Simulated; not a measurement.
Set up this calculation, as the native input.

- Task: relaxation of cell and atoms
- Functional: r2SCAN
- Potentials or basis: built-in PAW
- Cutoff: 500 eV (not typed: the program's choice for these potentials)
- k mesh: 8 × 8 × 4
- Occupations: fermi-dirac, width 0.05 eV
- Spin: no spin polarisation
- Target pressure: 10 GPa
- Target pressure (GPa): 10

NbTe2:

```
CELL_PARAMETERS angstrom
3.72046 0.00000 0.00000
-1.86023 3.22202 0.00000
0.00000 0.00000 7.14827
ATOMIC_POSITIONS crystal
Te 0.33333 0.66667 0.25437
Te 0.66667 0.33333 0.74563
Nb 0.00000 0.00000 0.00000
```

Measurements of this composition are mostly on another form, of space group No. 12.

These files were run (other wordings do the same):

input.yaml

```yaml
crystal:
  lattice:
    - [3.7204640793, 0.0, 0.0]
    - [-1.8602320396, 3.2220164065, 0.0]
    - [0.0, 0.0, 7.1482664684]
  atoms:
    - { symbol: Te, position: [0.3333333333, 0.6666666667, 0.25436777] }
    - { symbol: Te, position: [0.6666666667, 0.3333333333, 0.74563223] }
    - { symbol: Nb, position: [0.0, 0.0, 0.0] }
hamiltonian:
  xc: r2scan
  pseudopotentials: { kind: paw }
kpoints:
  mp_grid: { grid: [8, 8, 4] }
scf:
  occupations: { method: fermi_dirac, width: 0.05 }
output:
  forces: true
  stress: true
  eigenvalues: true
  write_density: true
  write_potential: true
  elf: true
  volumetric_format: npy
relax:
  f_tol: 0.01
  max_steps: 40
  cell: { stress_tol: 0.05, p_target: 10.0 }
```

Potentials or basis: built-in PAW.

Launch:

```sh
$ dft run input.yaml --threads 2 --pin off --max-ram 5632MiB --backend cpu --events-out ev --progress --plain --runs-dir out
```

It gave:

The relaxed volume is 23.32 Å³/atom, the relaxed cell is a = 3.572 Å, b = 3.572 Å, c = 6.329 Å, α = 90.00°, β = 90.00°, γ = 120.00° and the space group after relaxing (to 0.05 Å) is P-3m1 (No. 164). The energy change on relaxing (the enthalpy is what falls) is +116.4 meV/atom and the ionic steps are 7. The pressure after relaxing is 10.0 GPa and the band gap on the k mesh is none (metal or under the smearing width).

Caveat: the volume moved by over 15 %; the plane-wave basis is chosen anew once the cell has moved, so the energies of steps on either side of that aren't comparable; the PAW data sets come from PBE, with cores solved anew for the run's functional, which leaves a small shift of forces and pressure.

It took 33 s on 2 threads of Intel(R) Xeon(R) 6975P-C (Granite Rapids), with other jobs on the host, peak memory 0.69 GiB.
